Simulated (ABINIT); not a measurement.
Runs of ABINIT 10.8.3 (patched build) on HgS. Symmetry: Fm-3m, No. 225, cubic system. Conventional cell: a = 5.582 Å, b = 5.582 Å, c = 5.582 Å, α = 90.00°, β = 90.00°, γ = 90.00°. Hg (site symmetry m-3m) is surrounded by 6 S at 2.79 Å. Around S (site symmetry m-3m) lie 6 Hg at 2.79 Å. Measurements of this composition are mostly on another form, of space group No. 152.

```csv
task,level,potentials or basis,k mesh,cutoff (eV),fine-grid cutoff,dispersion computed by,mesh quality,gap on the mesh (eV),pressure (GPa),V0 of scaled cells (Å³/atom),B0 (GPa)
equation of state,PBE+D3,JTH PAW PBE v2.0,8 × 8 × 8,544,1088.46 eV,-,not flagged,-,-,(b),79
single point,PBEsol,JTH PAW PBE v2.0,5 × 5 × 5,544,1088.46 eV,-,coarse,none,-4.4,-,-
band structure,BLYP,JTH PAW PBE v2.0,8 × 8 × 8,544,1088.46 eV,-,not flagged,none,5.0,-,-
equation of state,PBE+D4,JTH PAW PBE v2.0,8 × 8 × 8,544,1088.46 eV,dftd4 4.3.1,not flagged,-,-,(a),79
equation of state,BLYP+D3(BJ),JTH PAW PBE v2.0,8 × 8 × 8,544,1088.46 eV,-,not flagged,-,-,21.34,71
band structure,PBEsol,PseudoDojo NC SR PBEsol v0.4 stringent,8 × 8 × 8,1197,-,-,not flagged,none,-5.0,-,-
```

Alike in all rows: no spin polarisation; cell as given; smearing fermi-dirac 0.05 eV.

Task: Estimate the missing entries.

Result: (a) 20.74; (b) 20.83.

Caveats: some runs use coarse meshes; pressures at fixed basis lie under the slope of the energies (some runs); the PAW data sets were made with another functional, which shifts forces and pressure a little (some runs); spin-orbit coupling is left out, which moves the levels of the heavy elements (some runs).

A k mesh can miss the band edges, and the runs leave out spin-orbit coupling on Hg.

A gap of «none» marks a metal or a gap under the smearing width.

The runs don't all hold the same shells in valence.

Wall times with 2 atoms in the input: PBEsol single point, 34 s; BLYP+D3(BJ) equation of state, 2.3 min; PBE+D3 equation of state, 2.4 min; BLYP band structure, 2.4 min; PBE+D4 equation of state, 3.9 min; PBEsol band structure, 5.5 min. They ran on one thread of Arm Neoverse V1. Launch command of the longest: `abinit run.abi > log 2>&1`. This isn't a like-for-like benchmark. The hosts were shared, so the times are rough.
